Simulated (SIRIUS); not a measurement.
The system is AlAs.

```
CELL_PARAMETERS angstrom
0.00000 2.64846 2.64846
2.64846 0.00000 2.64846
2.64846 2.64846 0.00000
ATOMIC_POSITIONS crystal
As 0.00000 0.00000 0.00000
Al 0.50000 0.50000 0.50000
```

Measurements of this composition are mostly on another form, of space group No. 216.

Base run:

| Quantity | Value |
| --- | --- |
| Program | SIRIUS 7.10.0 |
| Functional | PBE |
| Potentials or basis | PseudoDojo 0.5 PBE standard (scalar relativistic) |
| Cutoff | 1152 eV |
| Density cutoff | 4606 eV |
| k mesh | 9 × 9 × 9 |
| Occupations | fermi-dirac, width 0.05 eV |
| Spin | no spin polarisation |

Its results: band gap on the k mesh none (metal or under the smearing width); pressure 0.1 GPa.

Q: The run is repeated on the same cell with these changes: potentials or basis from PseudoDojo 0.5 PBE standard (scalar relativistic) to GBRV 1.5 PBE (ultrasoft); cutoff from 1152 eV to 557 eV; density cutoff from 4606 eV to 5442 eV; valence electrons from 18 to 8. What comes out?

A: Band gap on the k mesh none (metal or under the smearing width); pressure 0.5 GPa.

Cost: of two timed runs behind this (PBE single point; inputs of 2 atoms), the shorter needed 12 s of wall time and the longer 37 s, on one thread of Arm Neoverse V2. The hosts were shared, so the times are rough.
